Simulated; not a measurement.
# TiAs: the effect of functional

The system is TiAs.

```
As Ti
1.0
     3.72862    0.00000    0.00000
    -1.86431    3.22908    0.00000
     0.00000    0.00000    6.10293
As Ti
2 2
Direct
  0.33333 0.66667 0.25000
  0.66667 0.33333 0.75000
  0.00000 0.00000 0.00000
  0.00000 0.00000 0.50000
```

The cell is a database's computed one.

The cell isn't the ideal one: volume scaled by 1.04.

Alike in all runs:

```yaml
Program: an electronic-structure code
Task: single point
Potentials_or_basis: all-electron LAPW, scalar-relativistic
Basis_error_allowed: 0.002 eV/atom
k_mesh: 8 × 8 × 5
Occupations: fermi-dirac, width 0.05 eV
Spin: no spin polarisation
```

```tsv
functional	cutoff	pressure (GPa)
LDA	236 eV (chosen from the basis error)	?
PBEsol	236 eV (chosen from the basis error)	-7.6
r2SCAN	237 eV (chosen from the basis error)	-4.7
```

Problem. What does the run with functional LDA give?

Solution. Pressure -10.6 GPa.

Run times: 3 timed runs behind this (inputs of 4 atoms) took 9.7 to 16 s of wall time each, on 2 threads of Arm Neoverse V1 or Arm Neoverse V2. The hosts were shared, and the program was a development build.
